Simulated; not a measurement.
# NaBi (P4/mmm): a single-point run

The task is a single-point run on NaBi (P4/mmm). The structure is shown as the input types it.

Method: DFT PBE, scalar-relativistic, plane waves, PAW.

1 further run of the same task is left out (it didn't finish). Runs told in other sessions of the task aren't counted.

**1. The starting structure**

It takes space group P4/mmm (No. 123, tetragonal). Conventional cell: a = 3.455 Å, b = 3.455 Å, c = 4.876 Å, α = 90.00°, β = 90.00°, γ = 90.00°. Bi (site symmetry 4/mmm) has 8 Na at 3.45 Å and 4 Bi at 3.46 Å in its first shell of neighbours. Around Na (site symmetry 4/mmm) lie 8 Bi at 3.45 Å and 4 Na at 3.46 Å.

Coordinates:

```xyz
2
Lattice="3.4550 0.0000 0.0000 0.0000 3.4550 0.0000 0.0000 0.0000 4.8765" Properties=species:S:1:pos:R:3 pbc="T T T"
Bi    0.0000    0.0000    0.0000
Na    1.7275    1.7275    2.4382
```

**2. Input and run**

input.yaml reads:

```yaml
crystal:
  lattice:
    - [3.4550171413, 0.0, 0.0]
    - [0.0, 3.4550171413, 0.0]
    - [0.0, 0.0, 4.8764835216]
  atoms:
    - { symbol: Bi, position: [0.0, 0.0, 0.0] }
    - { symbol: Na, position: [0.5, 0.5, 0.5] }
basis:
  ecutwfc: 420
  ecutrho_ratio: 2
kpoints:
  mp_grid: { grid: [10, 10, 8] }
hamiltonian:
  xc: pbe
scf:
  occupations: { method: gaussian, width: 0.05 }
  max_iter: 80
output:
  forces: true
  stress: true
```

Started as:

```console
> dft run input.yaml --threads 4 --pin off --max-ram 7168MiB --backend cpu --events-out ev --progress --plain --runs-dir out
```

Q: Will this input give a usable result? If not, why, and what should change?

The program finished normally, with warnings (cutoff below recommended). Its log warns: «basis.ecutrho_ratio = 2 (ecutrho = 840 eV) is below the records' recommended 1680 eV»

Look at the input: basis.ecutrho_ratio is 2. The grid or cutoff for the density and potential is too coarse for the wavefunction basis: a density holds Fourier components up to twice the waves' wavevector.

To check: set basis.ecutrho_ratio to 4.

Run times: of two timed runs behind this (inputs of 2 atoms), the shorter took 2.9 s of wall time and the longer 12 s, on 4 threads of Intel Xeon Platinum 8259CL (Skylake/Cascade Lake). For example: PBE single point, 12 s. The hosts were shared with other jobs. The program was a development build.
